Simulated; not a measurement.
# LuN (Fm-3m): a series of runs

Runs on LuN. Level: HSE06 form with a typed share of exact exchange. Tasks: single point.

All numbers are computed with an electronic-structure code; they aren't measurements. Logs are shortened: lines on timing, memory, paths and dates and some standing lists are left out, and cuts for length are marked.

**1. The crystal as given**

The structure is cubic, space group Fm-3m (No. 225). Conventional cell: a = 4.766 Å, b = 4.766 Å, c = 4.766 Å, α = 90.00°, β = 90.00°, γ = 90.00°. Lu (site symmetry m-3m) is surrounded by 6 N at 2.38 Å. N (site symmetry m-3m) is surrounded by 6 Lu at 2.38 Å.

**2. Single point, HSE06 form with a typed share of exact exchange**

input.yaml

```yaml
crystal:
  lattice:
    - [0.0, 2.383, 2.383]
    - [2.383, 0.0, 2.383]
    - [2.383, 2.383, 0.0]
  atoms:
    - { symbol: Lu, position: [0.0, 0.0, 0.0] }
    - { symbol: "N", position: [0.5, 0.5, 0.5] }
hamiltonian:
  xc: { exchange: pbe, correlation: pbe, exx: { coeff: 0.2, omega: 0.2 } }
  pseudopotentials: { kind: paw }
kpoints:
  mp_grid: { grid: [5, 5, 5] }
scf:
  occupations: { method: fermi_dirac, width: 0.05 }
output:
  forces: true
  stress: true
  eigenvalues: true
```

Potentials or basis: built-in PAW.

Launch:

```
$ dft run input.yaml --threads 2 --pin off --max-ram 5632MiB --backend cpu --events-out ev --progress --plain --runs-dir out
```

Log:

```text
Warning: output.stress: scf.convergence.dr2_threshold = 1e-7 eV (the SCF's general default) is looser than the 2e-10 eV advised for a printed stress (1e-10 eV for each atom of the cell: 2). What an SCF threshold leaves in a stress goes as its square root, and in the free energy as the threshold itself, and one threshold admits the most on a small cell: of the crystals measured, under no hybrid functional and no lock of the moments, on runs that ended without the residual-converged pass, on stresses that held no estimate of that error, the worst erred by over 100 MPa in a component at 1e-7 eV an atom and by under 5 at 1e-10. Set scf.convergence.dr2_threshold to 2e-10 eV or tighter. The threshold is an SCF's pass mark: one that does not reach it within its budget of iterations ends unconverged, or closes short of it on a stop that the run arms, and scf.convergence.dr2_threshold's page says what that costs each kind of run
Warning: output.stress: scf.exx.energy_threshold = 1e-6 eV is looser than the 2e-8 eV advised for a stress under a hybrid functional (1e-8 eV for each atom of the cell: 2). Every SCF of the exchange loop can meet its threshold on dr2 while the loop round them stops early: no threshold on dr2 bounds what that leaves in the stress. Set scf.exx.energy_threshold to 2e-8 eV or tighter. The threshold is the loop's pass mark: a loop that does not reach it within its budget of cycles ends unconverged, and scf.exx.energy_threshold's page has the law
Warning: RAYON_NUM_THREADS=2 ignored (pool sized by the plan → 2); use --threads N
Engine: dft, aarch64-unknown-linux-gnu
Pseudopotentials: kind: paw
Pseudopotential: Lu, paw, valence charge 25, recommended cutoff 420 eV (normal), Lu.paw
Pseudopotential: N, paw, valence charge 5, recommended cutoff 420 eV (normal), N.paw
Functional definition: unnamed
  parameter a_1 = 0.2
  parameter omega_1 = 0.2/angstrom
  exchange = pbe_x + (-a_1)*pbe_x_sr(omega_1) + a_1*exact_x_sr(omega_1)
  correlation = pbe_c
Crystal: 2 atoms, lattice volume = 27.065 Å³
Basis set: ecut = 420 eV, 531 PW (Γ), exchange–correlation on 48×48×48 points (8 copies of the dense FFT grid, shifted against one another)
Bands: 19, of which v1, the nominal top of the filled ones, is band 15 counted from 1 (14 counted from 0)
Symmetry: 48 space group operations
Space group: Fm-3m (ITA 225), of the structure as read, at distance tolerance 3.0e-5 Å
k-points: 10 of 125
Non-local potential: Lu, projectors of the file, l = 0: 3, l = 1: 2, l = 2: 2, l = 3: 3
Non-local potential: N, projectors of the file, l = 0: 2, l = 1: 2, l = 2: 1
PAW form: soft (Blöchl's): semilocal exchange-correlation on the pseudo side does not see the compensation charge
PAW frozen core: Lu, regenerated for the run's functional, and the local potential with it (the file was generated under x = pbe(κ = 0.804, μ = 0.2195149727645171), c = pbe(β = 0.06672455060314922))
PAW frozen core: N, regenerated for the run's functional, and the local potential with it (the file was generated under x = pbe(κ = 0.804, μ = 0.2195149727645171), c = pbe(β = 0.06672455060314922))
PAW one-centre angular grid: Lu, 590 points (default); XC on 96 Gauss nodes
PAW one-centre angular grid: N, 110 points (default); XC on 64 Gauss nodes
Initial density: superposition of atomic densities (neutral atoms: chi_scale 0, normalization atom), corrected by the library's trained network
Initial wavefunctions: pseudopotential atomic-orbital guess
Functional: x = pbe(κ = 0.804, μ = 0.2195149727645171), c = pbe(β = 0.06672455060314922), warm-up for x = pbe(κ = 0.804, μ = 0.2195149727645171) + 0.2 (exact − pbe) at short range (hse, ω = 0.2 Å⁻¹), c = pbe(β = 0.06672455060314922)
SCF iter   1: F=—  HF=-15119.924900 eV  |F-HF|=—  |Δ(HF+E_count)|=         —  Δρ=2.33e-3  dr2=1.42e-3  ethr=1.77e-3  ⟨swp⟩=5.0  Hψ=792  notcnv=0
preconditioner: auto → none  [insulator: Δε(μ)=0.148 eV  Ē_g=14.420 eV  σ=0.050 eV  W_gap=0.61  n_scr=14 (ndim 8)  ℏωp=37.8 eV  f_vac=0.000  D(μ)=0.40/eV (n_scr^D=0)]
SCF iter   2: F=—  HF=-15119.924545 eV  |F-HF|=—  |Δ(HF+E_count)|=   3.55e-4  Δρ=8.59e-4  dr2=2.03e-4  ethr=4.73e-6  ⟨swp⟩=4.0  Hψ=611  notcnv=0
SCF iter   3: F=—  HF=-15119.924399 eV  |F-HF|=—  |Δ(HF+E_count)|=   1.46e-4  Δρ=3.16e-4  dr2=2.16e-5  ethr=6.76e-7  ⟨swp⟩=4.0  Hψ=549  notcnv=0
iter 4 solved again at ethr=5.81e-9 eV; its pass at ethr=7.20e-8 eV (dr2=1.74e-6 eV) is discarded
SCF iter   4: F=—  HF=-15119.924406 eV  |F-HF|=—  |Δ(HF+E_count)|=   7.87e-6  Δρ=1.13e-4  dr2=1.72e-6  ethr=5.81e-9  ⟨swp⟩=2.2  Hψ=771  notcnv=0
SCF iter   5: F=—  HF=-15119.924410 eV  |F-HF|=—  |Δ(HF+E_count)|=   3.14e-6  Δρ=8.57e-6  dr2=8.79e-9  ethr=5.74e-9  ⟨swp⟩=3.1  Hψ=370  notcnv=0
SCF iter   6: F=—  HF=-15119.924410 eV  |F-HF|=—  |Δ(HF+E_count)|=   3.88e-8  Δρ=7.31e-6  dr2=1.52e-8  ethr=2.93e-11  ⟨swp⟩=5.3  Hψ=681  notcnv=0
SCF iter   7: F=-15119.924410 eV  HF=-15119.924410 eV  |F-HF|=6.08e-10  |Δ(HF+E_count)|=   2.74e-9  Δρ=1.59e-6  dr2=6.83e-10  ethr=2.93e-11  ⟨swp⟩=3.1  Hψ=372  notcnv=0
SCF 1 converged in 7 iterations: F = -15119.924410 eV  dr2 = 6.83e-10
Initial density: handed on by an earlier stage of this run
Initial wavefunctions: those handed on with the density
Functional: x = pbe(κ = 0.804, μ = 0.2195149727645171) + 0.2 (exact − pbe) at short range (hse, ω = 0.2 Å⁻¹), c = pbe(β = 0.06672455060314922)
Exchange kernel: α = 0.2000, screened, ω = 0.2000 Å⁻¹, Wigner–Seitz truncation, v(0) = 1111.2428 eV·Å³, q-mesh 5×5×5, nearest image of the exchange supercell L = 16.85 Å, pair-density grid 15×15×15, without the augmentation charges, whose exchange is taken in its separable form by FFT convolution over the k-point mesh (sized by the pseudopotential files, 20×20×20 at the most), smooth part of the exact exchange by density-matrix convolution
Frozen-core exchange: fock
iter 1 solved again at ethr=6.08e-5 eV; its pass at ethr=1.00e-1 eV (dr2=1.82e-2 eV) is discarded
SCF iter   1: F=—  HF=-15119.811188 eV  |F-HF|=—  |Δ(HF+E_count)|=         —  Δρ=1.48e-2  dr2=3.95e-2  ethr=6.08e-5  ⟨swp⟩=4.2  Hψ=985  notcnv=0
eigensolver tolerance schedule calibrated: the retry pair's looser diagonalisation under-reported the residual by θ = 0.49 (0.15/decade); ethr = c·dr2/N_el runs at the constant in force after the calibration composes with the one it found (an armed cap, an earlier calibration), c = 4.3e-2
preconditioner: auto → none  [insulator: Δε(μ)=0.991 eV  Ē_g=17.117 eV  σ=0.050 eV  W_gap=1.00  n_scr=14 (ndim 8)  ℏωp=37.8 eV  f_vac=0.000  D(μ)=0.00/eV (n_scr^D=0)]
SCF iter   2: F=—  HF=-15119.770249 eV  |F-HF|=—  |Δ(HF+E_count)|=   4.09e-2  Δρ=9.26e-3  dr2=1.94e-2  ethr=5.11e-5  ⟨swp⟩=4.1  Hψ=689  notcnv=0
SCF iter   3: F=—  HF=-15119.749031 eV  |F-HF|=—  |Δ(HF+E_count)|=   2.12e-2  Δρ=2.84e-3  dr2=1.69e-3  ethr=2.25e-5  ⟨swp⟩=4.0  Hψ=609  notcnv=0
SCF iter   4: F=—  HF=-15119.758456 eV  |F-HF|=—  |Δ(HF+E_count)|=   9.42e-3  Δρ=1.96e-3  dr2=1.34e-3  ethr=1.19e-6  ⟨swp⟩=4.4  Hψ=588  notcnv=0
SCF iter   5: F=—  HF=-15119.757946 eV  |F-HF|=—  |Δ(HF+E_count)|=   5.10e-4  Δρ=1.42e-4  dr2=1.47e-5  ethr=1.19e-6  ⟨swp⟩=4.0  Hψ=519  notcnv=0
SCF iter   6: F=—  HF=-15119.758049 eV  |F-HF|=—  |Δ(HF+E_count)|=   1.03e-4  Δρ=2.71e-4  dr2=2.65e-5  ethr=2.56e-9  ⟨swp⟩=5.1  Hψ=704  notcnv=0
SCF iter   7: F=-15119.758042 eV  HF=-15119.758043 eV  |F-HF|=5.12e-7  |Δ(HF+E_count)|=   6.66e-6  Δρ=3.73e-5  dr2=7.17e-7  ethr=2.56e-9  ⟨swp⟩=4.9  Hψ=500  notcnv=0
SCF 2 stopped early in 7 iterations: F = -15119.758042 eV  dr2 = 7.17e-7
hybrid outer 1: dexx = +9.467e-3 eV, tail = 2.43e-4 eV
Exchange kernel: α = 0.2000, screened, ω = 0.2000 Å⁻¹, Wigner–Seitz truncation, v(0) = 1111.2428 eV·Å³, q-mesh 5×5×5, nearest image of the exchange supercell L = 16.85 Å, pair-density grid 15×15×15, without the augmentation charges, whose exchange is taken in its separable form by FFT convolution over the k-point mesh (sized by the pseudopotential files, 20×20×20 at the most), smooth part of the exact exchange by density-matrix convolution
Frozen-core exchange: fock
SCF iter   1: F=—  HF=-15119.757357 eV  |F-HF|=—  |Δ(HF+E_count)|=         —  Δρ=9.93e-5  dr2=2.71e-6  ethr=4.04e-6  ⟨swp⟩=2.5  Hψ=385  notcnv=0
preconditioner: auto → none  [insulator: Δε(μ)=0.942 eV  Ē_g=16.740 eV  σ=0.050 eV  W_gap=1.00  n_scr=14 (ndim 8)  ℏωp=37.8 eV  f_vac=0.000  D(μ)=0.00/eV (n_scr^D=0)]
SCF iter   2: F=—  HF=-15119.757358 eV  |F-HF|=—  |Δ(HF+E_count)|=   1.86e-6  Δρ=5.58e-5  dr2=8.98e-7  ethr=8.61e-9  ⟨swp⟩=4.2  Hψ=572  notcnv=0
SCF iter   3: F=—  HF=-15119.757358 eV  |F-HF|=—  |Δ(HF+E_count)|=   2.20e-7  Δρ=1.39e-5  dr2=2.40e-8  ethr=2.82e-9  ⟨swp⟩=3.1  Hψ=380  notcnv=0
SCF iter   4: F=—  HF=-15119.757358 eV  |F-HF|=—  |Δ(HF+E_count)|=   1.44e-7  Δρ=1.01e-5  dr2=2.69e-8  ethr=4.43e-11  ⟨swp⟩=4.3  Hψ=645  notcnv=0
SCF iter   5: F=-15119.757358 eV  HF=-15119.757358 eV  |F-HF|=5.09e-11  |Δ(HF+E_count)|=   9.11e-9  Δρ=5.72e-7  dr2=1.52e-10  ethr=4.43e-11  ⟨swp⟩=3.9  Hψ=465  notcnv=0
SCF 3 converged in 5 iterations: F = -15119.757358 eV  dr2 = 1.52e-10
  Residual-converged pass: ⟨swp⟩=3.6  Hψ=394  notcnv=0  max |occ|·‖R‖ = 2.4e-6 eV (tolerance 2.4e-6 eV)  dr2=1.56e-10  dr2_onsite=1.76e-11  max |Δocc| = 8.9e-16
hybrid outer 2: dexx = +8.436e-7 eV, tail = 3.55e-8 eV, Δε = 7.48e-3 eV (about 2.40e-4 eV left of the loop's levels)
hybrid SCF converged: 2 outer / 12 inner (+7 warm-up), last move |dexx| = 8.44e-7 eV, tail = 3.55e-8 eV
Stability not checked: this state was not tested for a lower state beside it, because the functional holds exact exchange (a hybrid, or Hartree-Fock), whose exchange loop this test does not read (fock_operator; see scf.lower_state_search)
Free energy (F): -15119.757358 eV
Frozen-core exchange: fock
Harris-Foulkes:  -15119.757358 eV  (|F-HF|=5.09e-11)
Internal energy: -15119.757353 eV  (E = F + TS)
E sigma→0 (E₀):  -15119.757355 eV
Entropy (-TS):   -0.000006 eV (-0.003 meV/atom)
Fermi energy:    16.562179 eV
--- Per-component energies (eV) ---
  E_band       = 97.528246
  E_kinetic    = 549.620813
  E_local      = -6179.210637  (includes V_loc(G=0)·N_el)
  E_nonlocal   = 610.911244
  E_hartree    = 2584.198452
  E_xc         = -234.690109
  E_vxc        = -280.947475  (∫ρ·V_xc dr)
  E_exx        = -96.451487  (= α·E_x^exact, valence–valence)
  E_paw        = -7441.898253  (= ΣΔE_a)
  E_vpaw       = 421.660190  (= ΣTr[D̂ρ^β])
  E_aug_tail   = 0.000165  (compensation charges beyond the density's cutoff)
  E_ewald      = -4913.574726
  E_core_change = 1.337187  (= ΣΔE_core)
  E_smearing   = -0.000006  (= −TS)
  E_closure    = -0.000000  (closes the sum)
  Σ components = -15119.757358   (vs F -15119.757358, Δ=-1.82e-12)
--- Forces (eV/Å), atoms counted from 1 ---
  atom   1  Lu    -0.00000000    -0.00000000    -0.00000000
  atom   2  N      0.00000000     0.00000000    -0.00000000
  max |Σ_I F_I| component: 1.18e-29 eV/Å
--- Stress (GPa, compression-positive) ---
       -0.482700       0.000000      -0.000000
       -0.000000      -0.482700       0.000000
       -0.000000       0.000000      -0.482700
  P = ⅓ Tr σ = -0.4827 GPa (-4.827 kbar)
--- Band table (eV; the first three rows and the last of 10) ---
  k-point 0: bands = ["-40.5017", "-9.9036", "-9.9036", "-9.9036", "0.9591", "10.8148", "10.8148", "10.8148", "10.9214", "11.0790", "11.0790", "11.0790", "16.1077", "16.1077", "16.1077", "20.3275", "20.3275", "20.3275", "20.4797"]
  k-point 1: bands = ["-40.4840", "-10.2501", "-9.9285", "-9.9285", "1.6804", "10.7673", "10.8701", "10.8701", "10.9459", "11.0434", "11.0434", "11.0800", "13.8069", "14.8571", "14.8571", "20.5663", "21.4200", "21.4200", "22.7437"]
  k-point 2: bands = ["-40.4551", "-10.7541", "-9.9685", "-9.9685", "2.9268", "10.6460", "10.9780", "10.9780", "10.9861", "11.0260", "11.0260", "11.0817", "11.3935", "13.4465", "13.4465", "22.1963", "23.7257", "23.7257", "24.4309"]
  k-point 9: bands = ["-40.4376", "-10.5410", "-10.3148", "-10.1417", "2.4528", "10.8692", "10.9504", "10.9842", "11.0129", "11.0316", "11.0336", "11.0616", "12.6676", "13.8040", "13.9437", "20.3303", "22.8295", "25.0890", "25.6054"]
```

It took 10 s on 2 threads of Arm Neoverse V2, shared host; peak memory 0.66 GiB.

Results:

```
Free energy            : -15119.7574 eV
Pressure               : -0.5 GPa
Band gap on the k mesh : 0.94 eV, indirect (least direct gap 1.71 eV)
```

Caveat: the k mesh is coarse (spacing up to 0.46 Å⁻¹), so the values aren't converged, least of all with exact exchange; odd divisions of the mesh miss points on the zone boundary, where band edges often lie, so the gap on the mesh can be too wide; the pressure holds a Pulay correction of +0.3 GPa for the finite cutoff; spin-orbit coupling is left out, which moves the levels of the heavy elements; the PAW data sets come from PBE, with cores solved anew for the run's functional, which leaves a small shift of forces and pressure; the thresholds are loose for stress.

**3. Single point, HSE06 form with a typed share of exact exchange**

input.yaml: that of step 2 with these lines changed.

```diff
@@ -9,3 +9,3 @@
 hamiltonian:
-  xc: { exchange: pbe, correlation: pbe, exx: { coeff: 0.2, omega: 0.2 } }
+  xc: { exchange: pbe, correlation: pbe, exx: { coeff: 0.25, omega: 0.2 } }
   pseudopotentials: { kind: paw }
```

Potentials or basis: built-in PAW.

Launch:

```
$ dft run input.yaml --threads 2 --pin off --max-ram 5632MiB --backend cpu --events-out ev --progress --plain --runs-dir out
```

Run time: 11 s. Hardware: 2 threads of Arm Neoverse V2, shared host; peak memory 0.65 GiB.

The run converged. Its results:

* Free energy: -15119.7476 eV
* Pressure: -0.7 GPa
* Band gap on the k mesh: 1.16 eV, indirect (least direct gap 1.95 eV)

Levels at points of the mesh, in eV from the valence-band top:
```
           k point  band 11  band 12  band 13  band 14  band 15  band 16  band 17  band 18  band 19
(0.00, 0.00, 0.00)    -5.47    -5.47     0.00     0.00     0.00     4.49     4.49     4.49     4.64
```

Caveat: the k mesh is coarse (spacing up to 0.46 Å⁻¹), so the values aren't converged, least of all with exact exchange; odd divisions of the mesh miss points on the zone boundary, where band edges often lie, so the gap on the mesh can be too wide; the pressure holds a Pulay correction of +0.3 GPa for the finite cutoff; spin-orbit coupling is left out, which moves the levels of the heavy elements; the PAW data sets come from PBE, with cores solved anew for the run's functional, which leaves a small shift of forces and pressure; the thresholds are loose for stress.

(Continued in part 2 of 2.)
